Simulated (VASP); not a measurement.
# CsH (Fm-3m) in VASP: settings compared, part 2 of 2

VASP 6.6.1.

## 3. Dielectric tensor, LDA

File INCAR:

```
SYSTEM = CsH
PREC = Accurate
ENCUT = 520
EDIFF = 1E-8
ISMEAR = 0
SIGMA = 0.02
LREAL = .False.
LASPH = .True.
NELM = 80
ALGO = Fast
ISIF = 2
LWAVE = .False.
LCHARG = .False.
LEPSILON = .True.
```

File KPOINTS:

```
regular mesh
0
Gamma
  8 8 8
  0 0 0
```

File POSCAR:

```
CsH
1.0
    0.0000000000      3.1880000000      3.1880000000
    3.1880000000      0.0000000000      3.1880000000
    3.1880000000      3.1880000000      0.0000000000
Cs H
1 1
Direct
    0.0000000000      0.0000000000      0.0000000000
    0.5000000000      0.5000000000      0.5000000000
```

Potentials or basis: VASP PAW LDA potentials, release 64 (Cs_sv, H).

The run is started by

```sh
$ cat potpaw_LDA.64/Cs_sv/POTCAR potpaw_LDA.64/H/POTCAR > POTCAR
$ mpirun -np 1 vasp_std > vasp.out
```

OUTCAR:

```text
SYSTEM = CsH
   PREC = Accurate
   ENCUT = 520
   EDIFF = 1E-8
   ISMEAR = 0
   LREAL = .False.
   LASPH = .True.
   NELM = 80
   ISIF = 2
   LEPSILON = .True.

 ion  position               nearest neighbor table
   1  0.000  0.000  0.000-
   2  0.500  0.500  0.500-

  LATTYP: Found a face centered cubic cell.
 ALAT       =     6.3760000000

  Lattice vectors:

 A1 = (   0.0000000000,   3.1880000000,   3.1880000000)
 A2 = (   3.1880000000,   0.0000000000,   3.1880000000)
 A3 = (   3.1880000000,   3.1880000000,   0.0000000000)

Analysis of symmetry for initial positions (statically):
=====================================================================
 Subroutine PRICEL returns:
 Original cell was already a primitive cell.

 Routine SETGRP: Setting up the symmetry group for a
 face centered cubic supercell.

 Subroutine GETGRP returns: Found 48 space group operations
 (whereof 48 operations were pure point group operations)
 out of a pool of 48 trial point group operations.

The static configuration has the point symmetry O_h .

Analysis of symmetry for dynamics (positions and initial velocities):
=====================================================================
 Subroutine PRICEL returns:
 Original cell was already a primitive cell.

 Routine SETGRP: Setting up the symmetry group for a
 face centered cubic supercell.

 Subroutine GETGRP returns: Found 48 space group operations
 (whereof 48 operations were pure point group operations)
 out of a pool of 48 trial point group operations.

The dynamic configuration has the point symmetry O_h .

 Subroutine INISYM returns: Found 48 space group operations
 (whereof 48 operations are pure point group operations),
 and found     1 'primitive' translations

----------------------------------------------------------------------------------------

                                     Primitive cell

  volume of cell :      64.8015

  direct lattice vectors                    reciprocal lattice vectors
     0.000000000  3.188000000  3.188000000    -0.156838143  0.156838143  0.156838143
     3.188000000  0.000000000  3.188000000     0.156838143 -0.156838143  0.156838143
     3.188000000  3.188000000  0.000000000     0.156838143  0.156838143 -0.156838143

  length of vectors
     4.508512837  4.508512837  4.508512837     0.271651632  0.271651632  0.271651632

  position of ions in fractional coordinates (direct lattice)
     0.000000000  0.000000000  0.000000000
     0.500000000  0.500000000  0.500000000

  ion indices of the primitive-cell ions
   primitive index   ion index
                 1           1
                 2           2

[... 133 lines left out ...]
      8       5.0140      0.00000
      9       5.6940      0.00000
[... 265 lines left out ...]
 k-point    24 :      -0.3750    0.2500    0.1250
  band No.  band energies     occupation
      1     -21.3233      2.00000
      2      -8.6060      2.00000
      3      -8.1830      2.00000
      4      -8.0335      2.00000
      5      -0.3795      2.00000
      6       2.7656      0.00000
      7       4.2715      0.00000
      8       5.2055      0.00000
      9       7.2976      0.00000

 [... further k-points ...]

  FORCE on cell =-STRESS in cart. coord.  units (eV):
  Direction    XX          YY          ZZ          XY          YZ          ZX
  --------------------------------------------------------------------------------------
  -------------------------------------------------------------------------------------
  Total       -0.4990583     -0.4990583     -0.4990583     -0.0000000      0.0000000      0.0000000
  in kB      -12.3389139    -12.3389139    -12.3389139     -0.0000000      0.0000000      0.0000000
  external PRESSURE =     -12.3389139 kB  Pullay stress =       0.0000000 kB

 VOLUME and BASIS-vectors are now :
 -----------------------------------------------------------------------------
  energy-cutoff  :      520.00
  volume of cell :       64.80
      direct lattice vectors                 reciprocal lattice vectors
     0.000000000  3.188000000  3.188000000    -0.156838143  0.156838143  0.156838143
     3.188000000  0.000000000  3.188000000     0.156838143 -0.156838143  0.156838143
     3.188000000  3.188000000  0.000000000     0.156838143  0.156838143 -0.156838143

 POSITION                                       TOTAL-FORCE (eV/Angst)
 -----------------------------------------------------------------------------------
      0.00000      0.00000      0.00000        -0.000000     -0.000000      0.000000
      3.18800      3.18800      3.18800         0.000000      0.000000     -0.000000
 -----------------------------------------------------------------------------------
    total drift:                               -0.000000      0.000000      0.000000

  FREE ENERGIE OF THE ION-ELECTRON SYSTEM (eV)
  ---------------------------------------------------
  free  energy   TOTEN  =        -4.8917663467 eV

  energy  without entropy=       -4.8917663467  energy(sigma->0) =       -4.89176635

 HEAD OF MICROSCOPIC STATIC DIELECTRIC TENSOR (INDEPENDENT PARTICLE, excluding Hartree and local field effects)
 ------------------------------------------------------
           3.557032    -0.000000     0.000000
          -0.000000     3.557032     0.000000
          -0.000000    -0.000000     3.557032
 ------------------------------------------------------

 Free energy of the ion-electron system (eV)
  ---------------------------------------------------
  ---------------------------------------------------
  free energy    TOTEN  =        -0.46084533 eV

  energy without entropy =       -0.46084533

------------------------ aborting loop because EDIFF is reached ----------------------------------------

--------------------------------------- Ionic step        2  -------------------------------------------

------------------------ aborting loop because EDIFF is reached ----------------------------------------

--------------------------------------- Ionic step        3  -------------------------------------------

 Free energy of the ion-electron system (eV)
  ---------------------------------------------------
  ---------------------------------------------------
  free energy    TOTEN  =        -0.46084520 eV

  energy without entropy =       -0.46084520

------------------------ aborting loop because EDIFF is reached ----------------------------------------

 PIEZOELECTRIC TENSOR FIELD DIRECTION 3  (e Angst)
 -----------------------------------------------------------------------------
    -0.00032  0.00000  0.00000           (  0.00000  0.00000  0.00000)
     0.00000 -0.00032  0.00000           (  0.00000  0.00000  0.00000)
     0.00000  0.00000 -0.00041           (  0.00000  0.00000  0.00001)

 PIEZOELECTRIC TENSOR FIELD DIRECTION 3  (C/m^2)
 -----------------------------------------------------------------------------
    -0.00008  0.00000  0.00000
     0.00000 -0.00008  0.00000
     0.00000  0.00000 -0.00010

 MACROSCOPIC STATIC DIELECTRIC TENSOR (including local field effects in DFT)
 ------------------------------------------------------
           3.291683    -0.000000    -0.000000
          -0.000000     3.291683     0.000000
           0.000000     0.000000     3.291683
 ------------------------------------------------------

 PIEZOELECTRIC TENSOR (including local field effects)  for field in x, y, z        (e  Angst)
          XX          YY          ZZ          XY          YZ          ZX
  --------------------------------------------------------------------------------
  x     0.00000     0.00000     0.00000     0.00000     0.00000     0.00000
  y     0.00000     0.00000     0.00000     0.00000     0.00000     0.00000
  z     0.00000     0.00000     0.00000     0.00000     0.00000     0.00000

 PIEZOELECTRIC TENSOR (including local field effects)  for field in x, y, z        (C/m^2)
          XX          YY          ZZ          XY          YZ          ZX
  --------------------------------------------------------------------------------
  x     0.00000     0.00000     0.00000     0.00000     0.00000     0.00000
  y     0.00000     0.00000     0.00000     0.00000     0.00000     0.00000
  z     0.00000     0.00000     0.00000     0.00000     0.00000     0.00000

 BORN EFFECTIVE CHARGES (including local field effects) (in |e|, cummulative output)
 ---------------------------------------------------------------------------------
 ion    1
    1     1.12917     0.00000    -0.00000
    2    -0.00000     1.12917     0.00000
    3     0.00000     0.00000     1.12917
 ion    2
    1    -1.12917    -0.00000     0.00000
    2     0.00000    -1.12917    -0.00000
    3    -0.00000    -0.00000    -1.12917
```

Wall time 5 min (1 thread of AMD EPYC 7R13 (Zen 3), shared host); peak memory 0.24 GiB.

Results:

```yaml
Band_gap_on_the_k_mesh: 1.94 eV, direct
Electronic_dielectric_tensor_diagonal: 3.29
Born_charges_mean_of_the_diagonal: Cs +1.13; H -1.13 e
```

Electronic dielectric tensor:
```
3.29 0.00 0.00
0.00 3.29 0.00
0.00 0.00 3.29
```

Born effective charge tensors (e):
atom 1, Cs
```
1.13 0.00 0.00
0.00 1.13 0.00
0.00 0.00 1.13
```
atom 2, H
```
-1.13  0.00  0.00
 0.00 -1.13  0.00
 0.00  0.00 -1.13
```

Caveat: spin-orbit coupling is left out, which moves the levels of the heavy elements. As with any semilocal functional, this LDA gap is likely too small.

## 4. Equation of state, r2SCAN, 31.34 Å³/atom (a relaxed cell with its volume scaled by 0.96)

File INCAR:

```
  PREC = Accurate
  ENCUT = 520
  EDIFF = 1E-6
  ISMEAR = 0
  SIGMA = 0.02
  LREAL = F
  LASPH = T
  NELM = 100
  ALGO = Normal
  ISIF = 2
  LWAVE = F
  LCHARG = F
  METAGGA = R2SCAN
  LMIXTAU = T
```

File KPOINTS:

```
Automatic mesh
0
Gamma
  6 6 6
```

File POSCAR:

```
CsH                                     
1.0
    0.0000000000      3.1528644301      3.1528644301
    3.1528644301      0.0000000000      3.1528644301
    3.1528644301      3.1528644301      0.0000000000
  Cs              H             
     1     1
Direct
     0.0000000000000000    0.0000000000000000    0.0000000000000000
     0.5000000000000000    0.5000000000000000    0.5000000000000000
```

Potentials or basis: VASP PAW PBE potentials, release 64 (Cs_sv, H).

The run is started by

```sh
$ cat potpaw_PBE.64/Cs_sv/POTCAR potpaw_PBE.64/H/POTCAR > POTCAR
$ mpirun -np 1 vasp_std > vasp.out
```

It took 55 s on 1 thread of Intel Xeon Platinum 8259CL at 2.50GHz (Skylake/Cascade Lake), shared host; peak memory 0.21 GiB.

It converged, with:

| Item | Value |
| --- | --- |
| Free energy | -28.9855 eV |
| Pressure | 0.4 GPa |
| Band gap on the k mesh | 2.62 eV, direct |

Caveat: the PAW data sets were made with another functional, which shifts forces and pressure a little; spin-orbit coupling is left out, which moves the levels of the heavy elements.

## 5. Equation of state, r2SCAN, 31.99 Å³/atom (a relaxed cell with its volume scaled by 0.98)

INCAR is that of step 4.

KPOINTS is that of step 4.

File POSCAR:

```
CsH                                     
1.0
    0.0000000000      3.1746090098      3.1746090098
    3.1746090098      0.0000000000      3.1746090098
    3.1746090098      3.1746090098      0.0000000000
  Cs              H             
     1     1
Direct
     0.0000000000000000    0.0000000000000000    0.0000000000000000
     0.5000000000000000    0.5000000000000000    0.5000000000000000
```

The run is started by

```sh
$ cat potpaw_PBE.64/Cs_sv/POTCAR potpaw_PBE.64/H/POTCAR > POTCAR
$ mpirun -np 1 vasp_std > vasp.out
```

Wall time 53 s (1 thread of Intel Xeon Platinum 8259CL at 2.50GHz (Skylake/Cascade Lake), shared host); peak memory 0.21 GiB.

It converged, with:

- Free energy: -28.9881 eV
- Pressure: 0.2 GPa
- Band gap on the k mesh: 2.65 eV, direct

Caveat: the PAW data sets were made with another functional, which shifts forces and pressure a little; spin-orbit coupling is left out, which moves the levels of the heavy elements.

## 6. Equation of state, r2SCAN, 32.65 Å³/atom

INCAR is that of step 5.

KPOINTS is that of step 5.

File POSCAR:

```
CsH                                     
1.0
    0.0000000000      3.1960597214      3.1960597214
    3.1960597214      0.0000000000      3.1960597214
    3.1960597214      3.1960597214      0.0000000000
  Cs              H             
     1     1
Direct
     0.0000000000000000    0.0000000000000000    0.0000000000000000
     0.5000000000000000    0.5000000000000000    0.5000000000000000
```

Potentials or basis: VASP PAW PBE potentials, release 64 (Cs_sv, H).

The run is started by

```sh
$ cat potpaw_PBE.64/Cs_sv/POTCAR potpaw_PBE.64/H/POTCAR > POTCAR
$ mpirun -np 1 vasp_std > vasp.out
```

Run time: 56 s. Hardware: 1 thread of Intel Xeon Platinum 8259CL at 2.50GHz (Skylake/Cascade Lake), shared host; peak memory 0.21 GiB.

It converged, with:

```
Free energy            : -28.9889 eV
Pressure               : 0.0 GPa
Band gap on the k mesh : 2.67 eV, direct
```

Caveat: the PAW data sets were made with another functional, which shifts forces and pressure a little; spin-orbit coupling is left out, which moves the levels of the heavy elements.

## 7. Equation of state, r2SCAN, 33.30 Å³/atom (a relaxed cell with its volume scaled by 1.02)

INCAR is that of step 6.

KPOINTS is that of step 6.

File POSCAR:

```
CsH                                     
1.0
    0.0000000000      3.2172262967      3.2172262967
    3.2172262967      0.0000000000      3.2172262967
    3.2172262967      3.2172262967      0.0000000000
  Cs              H             
     1     1
Direct
     0.0000000000000000    0.0000000000000000    0.0000000000000000
     0.5000000000000000    0.5000000000000000    0.5000000000000000
```

The run is started by

```sh
$ cat potpaw_PBE.64/Cs_sv/POTCAR potpaw_PBE.64/H/POTCAR > POTCAR
$ mpirun -np 1 vasp_std > vasp.out
```

Wall time 56 s (1 thread of Intel Xeon Platinum 8259CL at 2.50GHz (Skylake/Cascade Lake), shared host); peak memory 0.21 GiB.

Results (log left out):

| Property | Result |
| --- | --- |
| Free energy | -28.9881 eV |
| Pressure | -0.2 GPa |
| Band gap on the k mesh | 2.69 eV, direct |

Caveat: the PAW data sets were made with another functional, which shifts forces and pressure a little; spin-orbit coupling is left out, which moves the levels of the heavy elements.

## 8. Equation of state, r2SCAN, 33.95 Å³/atom (a relaxed cell with its volume scaled by 1.04)

INCAR is that of step 7.

KPOINTS is that of step 7.

File POSCAR:

```
CsH                                     
1.0
    0.0000000000      3.2381179619      3.2381179619
    3.2381179619      0.0000000000      3.2381179619
    3.2381179619      3.2381179619      0.0000000000
  Cs              H             
     1     1
Direct
     0.0000000000000000    0.0000000000000000    0.0000000000000000
     0.5000000000000000    0.5000000000000000    0.5000000000000000
```

The run is started by

```sh
$ cat potpaw_PBE.64/Cs_sv/POTCAR potpaw_PBE.64/H/POTCAR > POTCAR
$ mpirun -np 1 vasp_std > vasp.out
```

Run time: 56 s. Hardware: 1 thread of Intel Xeon Platinum 8259CL at 2.50GHz (Skylake/Cascade Lake), shared host; peak memory 0.21 GiB.

Results (log left out):

| Property | Result |
| --- | --- |
| Free energy | -28.9859 eV |
| Pressure | -0.4 GPa |
| Band gap on the k mesh | 2.71 eV, direct |

Caveat: the PAW data sets were made with another functional, which shifts forces and pressure a little; spin-orbit coupling is left out, which moves the levels of the heavy elements.

## 9. Equation of state, r2SCAN

This run uses another cell than the first one, of 32.65 Å³/atom, 1.008 times its volume.

Potentials or basis: VASP PAW PBE potentials, release 64 (Cs_sv, H).

This step only gathers the single runs of the series.

What came out:

| Quantity | Value |
| --- | --- |
| Equilibrium volume | 32.65 Å³/atom |
| Bulk modulus | 9.7 GPa |
| Pressure derivative of the bulk modulus | 3.8 (rough: it moves with the points fitted) |

Energy against volume, from the lowest point:
```csv
volume (Å³/atom),energy (meV/atom)
31.341,1.70
31.994,0.41
32.647,0.00
33.300,0.39
33.953,1.49
```

Caveat: the PAW data sets were made with another functional, which shifts forces and pressure a little. Spin-orbit coupling is left out, which matters for the levels of Cs.

## 10. For comparison

An earlier run on the cell as given: functional PBEsol; potentials or basis VASP PAW PBE potentials, release 64 (Cs_sv, H); cutoff 520 eV; k mesh 7 × 7 × 7; occupations fermi-dirac, width 0.05 eV; no spin polarisation.

- Pressure: -0.5 GPa
- Band gap on the k mesh: 2.39 eV, direct

## 11. Summary

```csv
task,level,potentials or basis,cell,k mesh,cutoff (eV),smearing,cutoff of the response function,frequency points,empty bands,GW scheme,GW iterations,mesh quality,gap on the mesh (eV)
G0W0 quasiparticle levels,PBEsol,"VASP PAW PBE potentials, release 64 (Cs_sv_GW, H_GW)","Fm-3m, 32.4 Å³/atom",4 × 4 × 4,450,gaussian 0.01 eV,120,64,193,G0W0,1,coarse,-
dielectric tensor,LDA,"VASP PAW LDA potentials, release 64 (Cs_sv, H)","Fm-3m, 32.4 Å³/atom",8 × 8 × 8,520,gaussian 0.02 eV,-,-,-,-,-,not flagged,1.94
equation of state,r2SCAN,"VASP PAW PBE potentials, release 64 (Cs_sv, H)","Fm-3m, 32.65 Å³/atom",6 × 6 × 6,520,gaussian 0.02 eV,-,-,-,-,-,not flagged,-
single point,PBEsol,"VASP PAW PBE potentials, release 64 (Cs_sv, H)","Fm-3m, 32.4 Å³/atom",7 × 7 × 7,520,fermi-dirac 0.05 eV,-,-,-,-,-,not flagged,2.39
```

Alike in all rows: no spin polarisation.

Caveats: some runs use coarse meshes; the PAW data sets were made with another functional, which shifts forces and pressure a little (some runs); spin-orbit coupling is left out, which moves the levels of the heavy elements (some runs); bands, screening cutoff and mesh are small and nothing is extrapolated, so the quasiparticle values aren't converged (some runs); spectra need much finer meshes, so this one isn't converged (some runs); an odd mesh through Γ misses points on the zone boundary, where band edges often lie (some runs).

Absolute energies hang on the potentials; compare differences alone.
